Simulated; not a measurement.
# LaAs, one cell by several methods

```yaml
crystal:
  lattice:
    - [0.00000, 3.06250, 3.06250]
    - [3.06250, 0.00000, 3.06250]
    - [3.06250, 3.06250, 0.00000]
  atoms:
    - { symbol: La, position: [0.00000, 0.00000, 0.00000] }
    - { symbol: As, position: [0.50000, 0.50000, 0.50000] }
```

Atom numbers follow the list: La1, As2.

The cell is COD entry 9008656, as deposited and not checked against the literature; nothing was relaxed.

Methods: DFT, PBE, PAW with the program's default frozen-core files, fully relativistic files with spin-orbit coupling; DFT, PBE, all-electron LAPW, Dirac equation with spin-orbit coupling.

For PAW: a Γ-centred 12×12×12 k mesh, Fermi–Dirac smearing of 0.05 eV, cutoff 420 eV, no spin polarisation. LAPW targets a basis error of 1 meV/atom. The runs share mesh, smearing and spin set-up. Plane-wave (PAW) pressures include the program's estimate of the Pulay term.

Stress and pressure are positive in compression.

Levels count from the Fermi level.

```tsv
quantity	PAW	LAPW
pressure (GPa)	2.30	2.33
highest filled level at Γ (eV)	-0.135	-0.134
lowest empty level at Γ (eV)	0.149	0.150
highest filled level at L (eV)	-1.734	-1.735
lowest empty level at L (eV)	2.229	2.241
highest filled level at X (eV)	-0.078	-0.078
lowest empty level at X (eV)	2.546	2.563
```

PAW's pressure differs from the LAPW value by -0.02 GPa.

Run times: of two timed runs behind this (inputs of 2 atoms), the shorter needed 39 s of wall time and the longer 3.4 min, on one thread (processor not recorded). The program was a development build.
